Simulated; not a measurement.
Crystal: TiO.

```
Ti O
1.0
     4.98909    0.00000    0.00000
    -2.49454    4.32068    0.00000
     0.00000    0.00000    2.87331
Ti O
3 3
Direct
  0.00000 0.00000 0.00000
  0.33333 0.66667 0.50000
  0.66667 0.33333 0.50000
  0.00000 0.39444 0.00000
  0.39444 0.00000 0.00000
  0.60556 0.60556 0.00000
```

The cell comes from a database or a generator and needn't be the stable form of this composition.

- Program: an electronic-structure code
- Task: relaxation of cell and atoms
- Functional: PBE
- Dispersion: D3(BJ)
- Potentials or basis: built-in PAW
- Cutoff: 420 eV (not typed: the program's choice for these potentials)
- k mesh: 6 × 6 × 9
- Occupations: fermi-dirac, width 0.05 eV
- Spin: no spin polarisation

At the start: volume 10.32 Å³/atom.

Question: Where does the relaxation end?

Answer: It ends after 7 steps and the volume is 10.15 Å³/atom (-1.7 %); space group P-62m (No. 189, to 0.05 Å).

Step by step:
```csv
step,energy change (eV),largest force (eV/Å),volume (Å³)
1,0.0000,0.0201,61.94
2,-0.0142,0.0094,61.21
3,-0.0163,0.0054,60.92
4,-0.0163,0.0026,60.93
5,-0.0130,0.0025,60.93
6,-0.0131,0.0004,60.91
7,-0.0130,0.0004,60.91
```

Final structure:
```yaml
crystal:
  lattice:
    - [4.96782, 0.00000, 0.00000]
    - [-2.48391, 4.30226, 0.00000]
    - [0.00000, 0.00000, 2.84976]
  atoms:
    - { symbol: Ti, position: [0.00000, 0.00000, 0.00000] }
    - { symbol: Ti, position: [0.33333, 0.66667, 0.50000] }
    - { symbol: Ti, position: [0.66667, 0.33333, 0.50000] }
    - { symbol: O, position: [0.00000, 0.39466, 0.00000] }
    - { symbol: O, position: [0.39466, 0.00000, 0.00000] }
    - { symbol: O, position: [0.60534, 0.60534, 0.00000] }
```

Caveat: the plane-wave basis is chosen anew once the cell has moved, so the energies of steps on either side of that aren't comparable; the pressure holds a Pulay correction of +0.6 GPa for the finite cutoff; pairwise dispersion overbinds metals, which lowers pressure and volume.

Cost: the PBE+D3(BJ) cell relaxation behind this (6 atoms in its input) took 34 s on 2 threads of Arm Neoverse V1, with a peak memory of 0.36 GiB. The command was `dft run input.yaml --threads 2 --pin off --max-ram 5632MiB --backend cpu --events-out ev --progress --plain --runs-dir out`. The host was shared, and the program was a development build.
